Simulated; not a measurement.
TaF3:

```xyz
4
Lattice="3.9012 0.0000 0.0000 0.0000 3.9012 0.0000 0.0000 0.0000 3.9012" Properties=species:S:1:pos:R:3 pbc="T T T"
Ta    0.0000    0.0000    0.0000
F     0.0000    0.0000    1.9506
F     0.0000    1.9506    0.0000
F     1.9506    0.0000    0.0000
```

```yaml
Program: an electronic-structure code
Task: relaxation of cell and atoms
Functional: revPBE
Potentials_or_basis: built-in PAW
Cutoff: "420 eV (not typed: the program's choice for these potentials)"
k_mesh: 7 × 7 × 7
Occupations: fermi-dirac, width 0.05 eV
Spin: no spin polarisation
```

At the start: volume 14.84 Å³/atom.

Task: Where does the relaxation end?

Result: It ends after 10 steps and the volume is 17.92 Å³/atom (+20.8 %); space group Pm-3m (No. 221, to 0.05 Å).

The path:
| step | energy change (eV) | largest force (eV/Å) | volume (Å³) |
| --- | --- | --- | --- |
| 1 | 0.0000 | 0.0000 | 59.37 |
| 2 | -0.7996 | 0.0000 | 68.46 |
| 3 | -0.8107 | 0.0000 | 69.77 |
| 4 | -0.8104 | 0.0000 | 70.03 |
| 5 | -0.9104 | 0.0000 | 70.03 |
| 6 | -0.9180 | 0.0000 | 71.33 |
| 7 | -0.9173 | 0.0000 | 71.65 |
| 8 | -0.9229 | 0.0000 | 71.65 |
| 9 | -0.9227 | 0.0000 | 71.69 |
| 10 | -0.9229 | 0.0000 | 71.69 |

Final structure:
```xyz
4
Lattice="4.1543 0.0000 0.0000 0.0000 4.1543 0.0000 0.0000 0.0000 4.1543" Properties=species:S:1:pos:R:3 pbc="T T T"
Ta    0.0000    0.0000    0.0000
F     0.0000    0.0000    2.0771
F     0.0000    2.0771    0.0000
F     2.0771    0.0000    0.0000
```

Caveat: the volume moved by over 15 %; the plane-wave basis is chosen anew once the cell has moved, so the energies of steps on either side of that aren't comparable; the pressure holds a Pulay correction of +0.5 GPa for the finite cutoff; the volume moved by +21 % from the deposited cell, more than functionals usually miss; the PAW data sets come from PBE, with cores solved anew for the run's functional, which leaves a small shift of forces and pressure.

Timing: a run of the revPBE cell relaxation behind this (4 atoms in its input) took 14 s of wall time on one thread of Intel Xeon at 2.3 GHz, with a peak memory of 0.37 GiB. Command: `dft run input.yaml --threads 1 --pin off --max-ram 3584MiB --backend cpu --events-out ev --progress --plain --runs-dir out`. The host was shared, and the program was a development build.
